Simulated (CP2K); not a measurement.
# TiS2 under changes of volume

One of the cells (19.139 Å³/atom); the others are scaled copies at fixed shape and fractional positions:

```
Ti S
1.0
     3.41200    0.00000    0.00000
    -1.70600    2.95488    0.00000
     0.00000    0.00000    5.69500
Ti S
1 2
Direct
  0.00000 0.00000 0.00000
  0.66667 0.33333 0.75000
  0.33333 0.66667 0.25000
```

* Program: CP2K 2026.2
* Functional: PBE
* Potentials or basis: POTENTIAL_UZH Ti GTH-PBE-q12, S GTH-PBE-q6; TZVP-MOLOPT-PBE-GTH basis
* Density cutoff: 6123 eV
* k mesh: 9 × 9 × 5
* Occupations: fermi-dirac, width 0.05 eV
* Spin: no spin polarisation

```tsv
volume (Å³/atom)	energy over the lowest point (meV/atom)	pressure (GPa)	largest force (eV/Å)
17.991	?	?	?
18.374	13.00	5.0	0.394
18.756	3.88	2.7	0.147
19.139	0.00	0.6	0.082
19.522	0.87	-1.3	0.295
19.905	6.04	-3.0	0.492
20.287	15.12	-4.6	0.675
```

Task: What does the run at 17.991 Å³/atom give?

Result: Energy over the lowest point 27.93 meV/atom; pressure 7.5 GPa; largest force 0.660 eV/Å.

Worked out: A Birch-Murnaghan fit of order 3 (a polynomial in V^(-2/3)) to the other rows has its minimum at 19.26 Å³/atom with B0 = V·E''(V) = 97 GPa and B' = 3.9 at fixed shape and positions, which overstates the stiffness. It gives 27.92 meV/atom at 17.991 Å³/atom, against the run's 27.93, and -dE/dV = 7.5 GPa, against 7.5.

Energies are extrapolated to zero smearing.

Caveats: the basis of atomic orbitals isn't converged, which shifts pressures, moduli and gaps; this functional lacks dispersion, which binds the layers, so the pressure and a relaxed spacing across them are unreliable (some runs).

Cost: 7 timed runs behind this (PBE single point; inputs of 3 atoms) needed 30 to 40 s of wall time each (median 33 s), on one thread of Arm Neoverse V1. Launch command: `OMP_NUM_THREADS=1 cp2k.psmp -i tis2_eos.inp -o tis2_eos.out`. The hosts were shared with other jobs.
